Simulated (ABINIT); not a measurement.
# NbW (Cmmm) in ABINIT: optical spectrum with LDA

Aim: the optical spectrum of NbW with LDA.

Everything below comes from runs of ABINIT 10.8.3 (patched build). Logs are shortened: lines on timing, memory, paths and dates and some standing lists are left out, and cuts for length are marked. The log counts tension as positive stress, the text compression.

### Step 1. The structure

The structure is orthorhombic, space group Cmmm (No. 65). The conventional cell has a = 3.235 Å, b = 4.547 Å, c = 4.598 Å, α = 90.00°, β = 90.00°, γ = 90.00°. Around W (site symmetry mmm) lie 4 W at 2.79 Å and 4 Nb at 2.81 Å. Around Nb (site symmetry mmm) lie 4 Nb at 2.79 Å and 4 W at 2.81 Å.

The cell comes from a database or a generator and needn't be the stable form of this composition.

### Step 2. Optical spectrum, LDA

Contents of run.abi:

```
# Datasets
ndtset 3

# Pseudopotentials
pp_dirpath "./"
pseudos "W.upf, Nb.upf"

# Structure
acell 5.2727952519 5.2727952519 8.6898955001
rprim
     0.5796732402    -0.8148490257     0.0000000000
     0.5796732402     0.8148490257     0.0000000000
     0.0000000000     0.0000000000     1.0000000000
ntypat 2
znucl 74 41
natom 2
typat 1 2
chkprim 0
chksymtnons 0
tolsym 1.0e-6
xred
            1/2            1/2            1/2
            0.0            0.0            0.0

# Plane-wave basis
ecut 58.0

# k points
ngkpt 14 14 8
nshiftk 1
shiftk 0.0 0.0 0.0
istwfk *1

# Exchange and correlation
ixc 7

# Bands and occupations
occopt 6
tsmear 0.00734986

# SCF cycle
nstep 80

# Output
iomode 3
prteig 0
prtebands 0

# Dataset 1: ground state
nband1 25
tolvrs1 1.0e-12
prtden1 1
prtwf1 0
kptopt1 1

# Dataset 2: empty bands at fixed density
iscf2 -3
getden2 1
nband2 30
nbdbuf2 4
tolwfr2 1.0e-12
nstep2 120
prtden2 0
kptopt2 1

# Dataset 3: wave functions and velocity matrix elements in the full zone
optdriver3 8
wfk_task3 "wfk_optics_fullbz"
getwfk3 2
nband3 26
kptopt3 1
prtevk3 1
inclvkb3 2
```

Contents of optic.abi:

```
&FILES
 ddkfile_1 = 'runo_DS3_1_EVK.nc',
 ddkfile_2 = 'runo_DS3_2_EVK.nc',
 ddkfile_3 = 'runo_DS3_3_EVK.nc',
 wfkfile = 'runo_DS3_WFK.nc'
/
&PARAMETERS
 broadening = 0.007350,
 domega = 0.002,
 maxomega = 0.8,
 scissor = 0.000000,
 tolerance = 0.002
/
&COMPUTATIONS
 num_lin_comp = 3,
 lin_comp = 11,22,33,
 num_nonlin_comp = 0
/
```

Potentials or basis: PseudoDojo NC SR LDA v0.4 stringent.

The run is started by

```bash
$ mpirun --bind-to none -np 4 abinit run.abi > log 2>&1
$ optic optic.abi > optic.log 2>&1
```

run.abo:

```text
.Version 10.8.3 of ABINIT
 DATASET    1 : space group Cm m m (# 65); Bravais oC (1-face-center ortho.)
================================================================================
 Values of the parameters that define the memory need for DATASET  1.
     intxc =       0    ionmov =       0      iscf =       7    lmnmax =       8
     lnmax =       8     mgfft =      60  mpssoang =       4    mqgrid =    3001
     natom =       2  nloc_mem =       1    nspden =       1   nspinor =       1
    nsppol =       1      nsym =       8    n1xccc =    2501    ntypat =       2
    occopt =       6   xclevel =       1
       mpw =        4862          nfft =       96000          nkpt =         285
================================================================================
================================================================================
[... 13 lines left out ...]
 DATASET    3 : space group Cm m m (# 65); Bravais oC (1-face-center ortho.)
================================================================================
 Values of the parameters that define the memory need for DATASET  3.
     intxc =       0    ionmov =       0      iscf =       7    lmnmax =       8
     lnmax =       8     mgfft =      60  mpssoang =       4    mqgrid =    3001
     natom =       2  nloc_mem =       1    nspden =       1   nspinor =       1
    nsppol =       1      nsym =       8    n1xccc =    2501    ntypat =       2
    occopt =       6   xclevel =       1
       mpw =        4862          nfft =       96000          nkpt =         285
================================================================================
================================================================================

--------------------------------------------------------------------------------
------------- Echo of variables that govern the present computation ------------
--------------------------------------------------------------------------------
 -outvars: echo values of preprocessed input variables --------
            acell      5.2727952519E+00  5.2727952519E+00  8.6898955001E+00 Bohr
              amu      1.83850000E+02  9.29063800E+01
          chkprim           0
      chksymtnons           0
             ecut      5.80000000E+01 Hartree
           getden1          0
           getden2          1
           getden3          0
           getwfk1          0
           getwfk2          0
           getwfk3          2
             iscf1          7
             iscf2         -3
             iscf3          7
                       outvar_i_n : Printing only first  50 k-points.
              ixc           7
           jdtset        1    2    3
                       outvar_i_n : Printing only first  50 k-points.
         kptrlatt       14    0    0      0   14    0      0    0    8
          kptrlen      6.95191640E+01
            natom           2
            nband1         25
            nband2         30
            nband3         26
           nbdbuf1          0
           nbdbuf2          4
           nbdbuf3          0
           ndtset           3
            ngfft          40      40      60
             nkpt         285
            nstep1         80
            nstep2        120
            nstep3         80
             nsym           8
           ntypat           2
                       prtocc : prtvol=0, do not print more k-points.
                       prtocc : prtvol=0, do not print more k-points.
                       prtocc : prtvol=0, do not print more k-points.
           occopt           6
        optdriver1          0
        optdriver2          0
        optdriver3          8
           prtden1          1
           prtden2          0
           prtden3          1
        prtebands           0
           prteig           0
           prtevk1          0
           prtevk2          0
           prtevk3          1
            prtwf1          0
            prtwf2          1
            prtwf3          1
            rprim      5.7967324020E-01 -8.1484902570E-01  0.0000000000E+00
                       5.7967324020E-01  8.1484902570E-01  0.0000000000E+00
                       0.0000000000E+00  0.0000000000E+00  1.0000000000E+00
          spgroup          65
           tolsym      1.00000000E-06
           tolvrs1     1.00000000E-12
           tolvrs2     0.00000000E+00
           tolvrs3     0.00000000E+00
           tolwfr1     0.00000000E+00
           tolwfr2     1.00000000E-12
           tolwfr3     0.00000000E+00
           tsmear      7.34986000E-03 Hartree
            typat      1  2
         wfk_task1          0
[... 235 lines left out ...]
  6.92E-13  3.17E-13  2.58E-13  3.69E-13  6.40E-13  3.64E-13  5.38E-13  5.02E-13
  5.65E-13  4.10E-13  3.23E-13  7.19E-13  3.09E-13  2.43E-13  4.33E-13  5.39E-13
  5.79E-13  8.92E-13  1.68E-12  9.44E-08  8.44E-10  1.37E-04
 -2.1322E+00 -1.4196E+00 -8.1885E-01 -8.0458E-01 -7.9733E-01 -5.4230E-01
 -5.2244E-01 -5.1366E-01 -4.4588E-01 -4.4585E-01 -4.4573E-01 -4.4501E-01
 -4.4486E-01 -4.4484E-01 -4.4232E-01  2.8964E-01  4.0473E-01  4.8135E-01
  5.6349E-01  5.6457E-01  5.6693E-01  6.3633E-01  6.6981E-01  6.7508E-01
  6.9321E-01  7.1718E-01  8.0802E-01  1.0012E+00  1.0107E+00  1.1096E+00
 prteigrs : prtvol=0 or 1, do not print more k-points.

--- !ResultsGS
iteration_state: {dtset: 2, }
comment   : Summary of ground state results
lattice_vectors:
- [  3.0564983,  -4.2965321,   0.0000000, ]
- [  3.0564983,   4.2965321,   0.0000000, ]
- [  0.0000000,   0.0000000,   8.6898955, ]
lattice_lengths: [   5.27280,    5.27280,    8.68990, ]
lattice_angles: [ 90.000,  90.000, 109.145, ] # degrees, (23, 13, 12)
lattice_volume:   2.2823738E+02
convergence: {deltae:  0.000E+00, res2:  0.000E+00, residm:  9.998E-13, diffor:  0.000E+00, }
etotal    :  -4.04058999E+02
entropy   :   0.00000000E+00
fermie    :   5.68462717E-01
cartesian_stress_tensor: null
pressure_GPa: null
xred      :
- [  5.0000E-01,   5.0000E-01,   5.0000E-01,  W]
- [  0.0000E+00,   0.0000E+00,   0.0000E+00, Nb]
cartesian_forces: null
force_length_stats: {min: null, max: null, mean: null, }
...

 Integrated electronic density in atomic spheres:
 ------------------------------------------------
 Atom  Sphere_radius  Integrated_density
    1        2.00000         24.12967173
    2        2.00000          9.46376811
================================================================================

 ----iterations are completed or convergence reached----

 Mean square residual over all n,k,spin=   54.207E-14; max=  99.984E-14
 reduced coordinates (array xred) for    2 atoms
       0.500000000000      0.500000000000      0.500000000000
       0.000000000000      0.000000000000      0.000000000000

 cartesian coordinates (angstrom) at end:
    1      1.61742924896684     0.00000000000000     2.29924733033089
    2      0.00000000000000     0.00000000000000     0.00000000000000
 length scales=  5.272795251900  5.272795251900  8.689895500100 bohr
              =  2.790243083170  2.790243083170  4.598494660662 angstroms
 Eigenvalues (hartree) for nkpt= 285  k points:
 kpt#   1, nband= 30, wtk=  0.00064, kpt=  0.0000  0.0000  0.0000 (reduced coord)
  -2.13220   -1.41963   -0.81885   -0.80458   -0.79733   -0.54230   -0.52244   -0.51366
  -0.44588   -0.44585   -0.44573   -0.44501   -0.44486   -0.44484   -0.44232    0.28964
   0.40473    0.48135    0.56349    0.56457    0.56693    0.63633    0.66981    0.67508
   0.69321    0.71718    0.80802    1.00117    1.01075    1.10959
      occupation numbers for kpt#   1
   2.00000    2.00000    2.00000    2.00000    2.00000    2.00000    2.00000    2.00000
   2.00000    2.00000    2.00000    2.00000    2.00000    2.00000    2.00000    2.00000
   2.00000    2.00000    1.90290    1.77148    1.34555    0.00000    0.00000    0.00000
   0.00000    0.00000    0.00000    0.00000    0.00000    0.00000
 prteigrs : prtvol=0 or 1, do not print more k-points.

--- !EnergyTerms
iteration_state     : {dtset: 2, }
comment             : Components of total free energy in Hartree
kinetic             :  2.21573733958414E+02
hartree             :  1.19778216742786E+02
xc                  : -6.11011533859449E+01
Ewald energy        : -2.63685376404249E+02
psp_core            :  1.03645844118533E+01
local_psp           : -3.48313807386567E+02
non_local_psp       : -8.26752332367385E+01
internal            : -4.04059035300446E+02
'-kT*entropy'       :  3.51734875960307E-05
total_energy        : -4.04059000126959E+02
...

--- !EnergyTermsDC
iteration_state     : {dtset: 2, }
comment             : '"Double-counting" decomposition of free energy'
band_energy         : -1.61173040248484E+01
Ewald energy        : -2.63685376404249E+02
psp_core            :  1.03645844118533E+01
xc_dc               : -1.34620938486613E+02
internal            : -4.04059034503857E+02
'-kT*entropy'       :  3.51734875960307E-05
total_energy_dc     : -4.04058999330370E+02
...

================================================================================
== DATASET  3 ==================================================================

--- !DatasetInfo
iteration_state: {dtset: 3, }
dimensions: {natom: 2, nkpt: 285, mband: 26, nsppol: 1, nspinor: 1, nspden: 1, mpw: 4862, }
cutoff_energies: {ecut:  58.0, pawecutdg:  -1.0, }
electrons: {nelect:   4.10000000E+01, charge:   0.00000000E+00, occopt:   6.00000000E+00, tsmear:   7.34986000E-03, }
meta: {optdriver: 8, wfk_task: 7, }
...

 mkfilename : getwfk/=0, take file _WFK from output of DATASET   2.

 Exchange-correlation functional for the present dataset will be:
  LDA: Perdew-Wang 92 LSD fit to Ceperley-Alder data - ixc=7
  J.P.Perdew and Y.Wang, PRB 45, 13244 (1992)

--------------------------------------------------------------------------------

 Computation of velocity matrix elements (DDK)

 Parameters extracted from the Abinit header:
    ecut:     58.0
    nkpt:    1568
    mband:   30
    nsppol:  1
    nspinor: 1
    useylm:  0
    inclvkb: 2
    bmin: 1, bmax: 30
    Computing diagonal and off-diagonal matrix elements
    Between band index bmin: 1, bmax: 30

== END DATASET(S) ==============================================================
================================================================================

 -outvars: echo values of variables after computation  --------
            acell      5.2727952519E+00  5.2727952519E+00  8.6898955001E+00 Bohr
           etotal1    -4.0405899933E+02
           etotal2    -4.0405899933E+02
           etotal3     0.0000000000E+00
            fcart1    -0.0000000000E+00 -0.0000000000E+00 -0.0000000000E+00
                      -0.0000000000E+00 -0.0000000000E+00 -0.0000000000E+00
            fcart3     0.0000000000E+00  0.0000000000E+00  0.0000000000E+00
                       0.0000000000E+00  0.0000000000E+00  0.0000000000E+00
            rprim      5.7967324020E-01 -8.1484902570E-01  0.0000000000E+00
                       5.7967324020E-01  8.1484902570E-01  0.0000000000E+00
                       0.0000000000E+00  0.0000000000E+00  1.0000000000E+00
           strten1     4.0120235670E-04  3.9876760313E-04  4.1367057281E-04
                       0.0000000000E+00  0.0000000000E+00  0.0000000000E+00
           strten3     0.0000000000E+00  0.0000000000E+00  0.0000000000E+00
                       0.0000000000E+00  0.0000000000E+00  0.0000000000E+00
           xangst      1.6174292490E+00  0.0000000000E+00  2.2992473303E+00
                       0.0000000000E+00  0.0000000000E+00  0.0000000000E+00
             xred      5.0000000000E-01  5.0000000000E-01  5.0000000000E-01
                       0.0000000000E+00  0.0000000000E+00  0.0000000000E+00
 Calculation completed.
```

Run time: 14 min. Hardware: 4 MPI ranks of Arm Neoverse V2, shared host; peak memory 4.8 GiB.

Results:

* Free energy: -10995.0055 eV
* Pressure: -11.9 GPa
* Band gap on the k mesh: none (metal or under the smearing width)

Dielectric function (mean over the directions given):
| energy (eV) | real part | imaginary part |
| --- | --- | --- |
| 0.33 | 48.05 | 41.62 |
| 0.98 | 19.74 | 29.53 |
| 1.63 | 18.63 | 24.98 |
| 2.29 | 9.16 | 23.43 |
| 2.94 | 4.98 | 19.55 |
| 3.70 | 5.86 | 17.22 |
| 4.35 | 3.68 | 20.35 |
| 5.01 | -6.14 | 19.69 |
| 5.66 | -8.46 | 10.99 |
| 6.31 | -6.85 | 6.82 |
| 7.08 | -4.63 | 4.27 |
| 7.73 | -3.49 | 3.68 |
| 8.38 | -2.72 | 3.01 |
| 9.03 | -1.88 | 2.25 |
| 9.69 | -0.66 | 2.43 |
| 10.45 | -0.97 | 3.03 |
| 11.10 | -1.28 | 2.80 |
| 11.76 | -1.09 | 2.18 |
| 12.41 | -1.00 | 1.98 |
| 13.06 | -0.75 | 2.02 |
| 13.82 | -0.54 | 1.62 |
| 14.48 | -0.36 | 1.88 |
| 15.13 | -0.52 | 2.10 |
| 15.78 | -1.13 | 2.04 |
| 16.44 | -1.38 | 1.57 |
| 17.20 | -1.26 | 0.74 |
| 17.85 | -0.94 | 0.37 |
| 18.50 | -0.63 | 0.19 |
| 19.16 | -0.35 | 0.11 |
| 19.92 | -0.12 | 0.07 |

Caveat: the intraband (Drude) term is left out; spectra need much finer meshes, so this one isn't converged; independent-particle spectra lack excitons. Spin-orbit coupling is left out, which matters for the levels of W.
